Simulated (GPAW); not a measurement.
Crystal: BAs.

```xyz
2
Lattice="0.0000 2.3885 2.3885 2.3885 0.0000 2.3885 2.3885 2.3885 0.0000" Properties=species:S:1:pos:R:3 pbc="T T T"
As    3.5827    3.5827    3.5827
B     0.0000    0.0000    0.0000
```

- Program: GPAW 26.7.0
- Task: relaxation of cell and atoms
- Functional: PBEsol
- Dispersion: D3(BJ)
- Potentials or basis: PAW data sets generated in the run's folder for this functional
- Cutoff: 800 eV
- Basis: pw
- k mesh: 10 × 10 × 10
- Occupations: fermi-dirac, width 0.05 eV
- Spin: no spin polarisation

At the start: pressure -3.5 GPa; volume 13.63 Å³/atom.

**Question.** Where does the relaxation end?

**Answer.** Over 4 steps the energy falls by 3.5 meV/atom and the volume is 13.32 Å³/atom (-2.3 %); space group F-43m (No. 216, to 0.05 Å).

The path:
```tsv
step	energy change (eV)	largest force (eV/Å)	pressure (GPa)	volume (Å³)
1	0.0000	0.0000	-3.50	27.25
2	-0.0023	0.0000	-2.90	27.13
3	-0.0054	0.0000	-1.77	26.91
4	-0.0070	0.0000	-0.28	26.63
```

Final structure:
```yaml
crystal:
  lattice:
    - [0.00000, 2.37025, 2.37025]
    - [2.37025, 0.00000, 2.37025]
    - [2.37025, 2.37025, 0.00000]
  atoms:
    - { symbol: As, position: [0.75000, 0.75000, 0.75000] }
    - { symbol: B, position: [0.00000, 0.00000, 0.00000] }
```

Caveat: the real-space grid changes only in steps as the cell moves.

Cost: the PBEsol+D3(BJ) cell relaxation behind this (2 atoms in its input) took 44 s of wall time on one thread of Arm Neoverse V2. The host was shared, so the time is rough.
